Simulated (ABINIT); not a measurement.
The system is YSi.

```
Y Si
1.0
     2.14330   -5.28377    0.00000
     2.14330    5.28377    0.00000
     0.00000    0.00000    3.83365
Y Si
2 2
Direct
  0.85937 0.14063 0.25000
  0.14063 0.85937 0.75000
  0.57552 0.42448 0.25000
  0.42448 0.57552 0.75000
```

The cell is a database's computed one.

Base run:

- Program: ABINIT 10.8.3 (patched build)
- Functional: SOGGA
- Potentials or basis: JTH PAW PBE v2.0
- Cutoff: 435 eV
- k mesh: 7 × 7 × 7
- Occupations: fermi-dirac, width 0.05 eV
- Spin: no spin polarisation

Its results: band gap on the k mesh none (metal or under the smearing width); pressure -3.5 GPa; largest force 0.080 eV/Å.

Q: After a change of settings the same cell gave: band gap on the k mesh none (metal or under the smearing width); pressure 0.2 GPa; largest force 0.116 eV/Å. Which change was it?
A. functional from SOGGA to rPW86PBE
B. functional from SOGGA to PBEsol; k mesh from 7 × 7 × 7 to 4 × 4 × 4
C. functional from SOGGA to PBEsol
D. functional from SOGGA to BP86

A: D.

Caveats: the PAW data sets were made with another functional, which shifts forces and pressure a little.

Timing: 7 timed runs behind this (inputs of 4 atoms) took 43 s to 11 min of wall time each (median 7.8 min), on one thread of Arm Neoverse V1. For example: PBEsol single point (3 runs), 43 s to 7.5 min each; BP86 band structure, 11 min. The times give a sense of scale, and aren't a controlled comparison. The hosts were shared, so the times are rough.
